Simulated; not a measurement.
A (110) slab of Mo2N (I4_1/amd (No. 141)), 7 planes, outer planes Mo2N (top) and Mo2N (bottom), with 21 atoms (Mo14N7) in a surface cell of A = 24.150 Å², as cut from the bulk:

```
CELL_PARAMETERS angstrom
5.01635 0.00000 0.00000
1.40978 4.81417 0.00000
0.00000 0.00000 24.02291
ATOMIC_POSITIONS crystal
Mo 0.23932 0.23932 0.31220
Mo 0.76068 0.76068 0.31220
N 0.50000 0.50000 0.31220
Mo 0.73932 0.23932 0.37480
Mo 0.26068 0.76068 0.37480
N 0.00000 0.50000 0.37480
Mo 0.73932 0.73932 0.43740
Mo 0.26068 0.26068 0.43740
N 0.00000 0.00000 0.43740
Mo 0.23932 0.73932 0.50000
Mo 0.76068 0.26068 0.50000
N 0.50000 0.00000 0.50000
Mo 0.23932 0.23932 0.56260
Mo 0.76068 0.76068 0.56260
N 0.50000 0.50000 0.56260
Mo 0.73932 0.23932 0.62520
Mo 0.26068 0.76068 0.62520
N 0.00000 0.50000 0.62520
Mo 0.73932 0.73932 0.68780
Mo 0.26068 0.26068 0.68780
N 0.00000 0.00000 0.68780
```

Theory: DFT PBE, scalar-relativistic, plane waves, PAW. Settings: cutoff 420 eV, Γ-centred mesh 7×7×1 on the computed 21-atom cell, Gaussian smearing of 0.10 eV; no spin polarisation.

Against the same 21 atoms in the bulk, the slab as cut lies 9.994 eV higher and the relaxed slab 7.672 eV higher.

Task: Work out the surface energy before and after relaxation.

Result: The slab has two faces, so γ = (E_slab − N·E_bulk)/(2A), the mean of both. As cut: 9.994/(2 × 24.150) = 0.2069 eV/Å², and 1 eV/Å² = 16.02 J/m², so γ = 3.31 J/m². Relaxed: 7.672/(2 × 24.150) = 0.1588 eV/Å² = 2.54 J/m². Relaxation recovers 23 % of the cost of cutting.

Task: What is the ideal work of this cut, per area?

Result: Griffith's ideal work is 2γ: 6.63 J/m² if the new faces stay rigid, 5.09 J/m² if they relax. One thickness was run, 7 planes, so γ can still shift with it.

Spin polarisation was left out, and a magnetic state may lie lower.

Wall-clock times, where recorded: PBE single point (2 runs, 6 to 21 atoms), 14 s to 4.1 min each on 2 threads; PBE cell relaxation (6 atoms), 4.3 min on one thread; PBE relaxation (21 atoms), 26 min on 2 threads. They ran on Arm Neoverse V1. Launch command of the longest: `dft run input.yaml --threads 2 --pin off --max-ram 5120MiB --backend cpu --events-out ev --progress --plain --runs-dir out`. The times give a sense of scale, and aren't a controlled comparison. The hosts were shared, and the program was a development build.
